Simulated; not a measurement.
Input and command of a calculation (plane waves; scalar-relativistic PAW potentials unless the input names others):

```yaml
crystal:
  lattice:
    - [2.6895239996, 0.0, 0.0]
    - [-1.3447619998, 2.3291961077, 0.0]
    - [0.0, 0.0, 4.2519209508]
  atoms:
    - { symbol: Ru, position: [0.3955388614, 0.7122042738, 0.25] }
    - { symbol: Ru, position: [0.6044611386, 0.2877957262, 0.75] }
basis:
  ecutwfc: 30
kpoints:
  mp_grid: { grid: [24, 24, 14] }
hamiltonian:
  xc: pbesol
scf:
  occupations: { method: gaussian, width: 0.15 }
  max_iter: 100
output:
  forces: true
  eigenvalues: true
  stress: true
```

```bash
dft run input.yaml --threads 2 --pin off --max-ram 5120MiB --backend cpu --events-out ev --progress --plain --runs-dir out
```

Problem. What will the program do with this input?

Solution. The program refuses it, because of a cutoff far too low (basis.ecutwfc: 420 → 30). With the sound run's settings it is accepted.

Abridged log:
```
Error: inconsistent input (basis.ecutwfc, kpoints): the smallest per-k basis holds n_pw = 6 plane waves (k-point 16, counted from 0 among those solved) but the deck needs at least 17 band(s) per channel, and no run solves more bands than the smallest per-k basis has plane waves; raise basis.ecutwfc until the smallest per-k basis, which caps the automatic band count, holds at least 17 plane waves
```